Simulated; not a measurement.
Runs of the program on TiS2. It takes space group P-3m1 (No. 164, trigonal). The conventional cell has a = 3.412 Å, b = 3.412 Å, c = 5.695 Å, α = 90.00°, β = 90.00°, γ = 120.00°. Ti (site symmetry -3m) has 6 S at 2.43 Å as nearest neighbours. S (site symmetry 3m) has 3 Ti at 2.43 Å as nearest neighbours.

| task | level | cell | points for each segment of the path | gap on the mesh (eV) | pressure (GPa) | relaxed volume (Å³/atom) | largest force (eV/Å) |
| --- | --- | --- | --- | --- | --- | --- | --- |
| relaxation of cell and atoms | LDA | relaxed | - | - | 0.0 | (b) | - |
| relaxation of cell and atoms | PBEsol | relaxed | - | - | 0.0 | 18.26 | - |
| band structure | LDA | as given | 14 | none | (a) | - | 0.43 |
| band structure | PBE | as given | 14 | none | (c) | - | 0.13 |
| band structure | PBEsol | as given | 14 | none | -3.6 | - | 0.27 |

Alike in all rows: potentials or basis built-in PAW; no spin polarisation; k mesh 9 × 9 × 5; cutoff (eV) 420; smearing fermi-dirac 0.05 eV.

Task: Estimate the missing entries.

Result: (a) -6.3; (b) 17.23; (c) 0.4.

Caveats: the PAW data sets come from PBE, with cores solved anew for the run's functional, which leaves a small shift of forces and pressure (some runs); the plane-wave basis is chosen anew once the cell has moved, so the energies of steps on either side of that aren't comparable (some runs).

A gap of «none» marks a metal or a gap under the smearing width.

Wall time of the runs with 3 atoms in the input: PBE band structure, 2.5 s; LDA band structure, 2.6 s; PBEsol band structure, 2.7 s; LDA cell relaxation, 5.4 s; PBEsol cell relaxation, 6.1 s. They ran on 2 threads of Intel Xeon Platinum 8259CL (Skylake/Cascade Lake). Each time covers all that its run computed. The hosts were shared with other jobs. The program was a development build.
